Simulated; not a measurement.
# How far is PAW off for MgBr2?

```
Mg Br
1.0
     3.85747    0.00000    0.00000
    -1.92873    3.34067    0.00000
     0.00000    0.00000    6.40192
Mg Br
1 2
Cartesian
  0.0000 0.0000 0.0000
  0.0000 2.2271 1.4947
  1.9287 1.1136 4.9072
```

Atoms are numbered in the order listed.

Conventional cell: a = 3.857 Å, b = 3.857 Å, c = 6.402 Å, α = 90.00°, β = 90.00°, γ = 120.00°. Mg (atom 1) has 6 Br at 2.68 Å as nearest neighbours. Br (atom 2) has 3 Mg at 2.68 Å as nearest neighbours.

The cell is the one relaxed in the Materials Project (mp-30034), not relaxed further here; entries there can be hypothetical.

All numbers are computed: DFT, LDA, PAW with the program's default frozen-core files, scalar-relativistic; DFT, LDA, all-electron PAW with datasets made for the crystal, scalar-relativistic; DFT, LDA, all-electron LAPW, scalar-relativistic.

For PAW: a Γ-centred 8×8×4 k mesh, Fermi–Dirac smearing of 0.02 eV, cutoff 420 eV, no spin polarisation; the PAW files were made with PBE, and the program remakes their frozen cores for this functional. The crystal-made all-electron datasets (AE datasets) take a cutoff of 180 eV at this cell. LAPW targets a basis error of 0.5 meV/atom. The runs share mesh, smearing and spin set-up. Plane-wave (PAW) pressures include the program's estimate of the Pulay term.

Stress and pressure are positive in compression.

Levels count from the top of the valence band.

```json
{"quantity": "pressure (GPa)", "PAW": "-2.14", "AE datasets": "-2.14", "LAPW": "-2.14"}
{"quantity": "stress xx (GPa)", "PAW": "-2.35", "AE datasets": "-2.35", "LAPW": "-2.35"}
{"quantity": "stress zz (GPa)", "PAW": "-1.72", "AE datasets": "-1.72", "LAPW": "-1.72"}
{"quantity": "force on Br2, z (eV/Å)", "PAW": "-0.165", "AE datasets": "-0.164", "LAPW": "-0.164"}
{"quantity": "band gap (eV)", "PAW": "4.004", "AE datasets": "4.007", "LAPW": "4.007"}
{"quantity": "highest filled level at L (eV)", "PAW": "-0.657", "AE datasets": "-0.657", "LAPW": "-0.657"}
{"quantity": "lowest empty level at L (eV)", "PAW": "5.046", "AE datasets": "5.050", "LAPW": "5.050"}
{"quantity": "highest filled level at A (eV)", "PAW": "-0.209", "AE datasets": "-0.208", "LAPW": "-0.209"}
{"quantity": "lowest empty level at A (eV)", "PAW": "5.179", "AE datasets": "5.184", "LAPW": "5.184"}
{"quantity": "highest filled level at H (eV)", "PAW": "-0.515", "AE datasets": "-0.516", "LAPW": "-0.516"}
{"quantity": "lowest empty level at H (eV)", "PAW": "6.428", "AE datasets": "6.433", "LAPW": "6.433"}
```

Run times: 3 timed runs behind this (inputs of 3 atoms) needed 9.5 to 25 s of wall time each, on one thread (processor not recorded). The program was a development build.
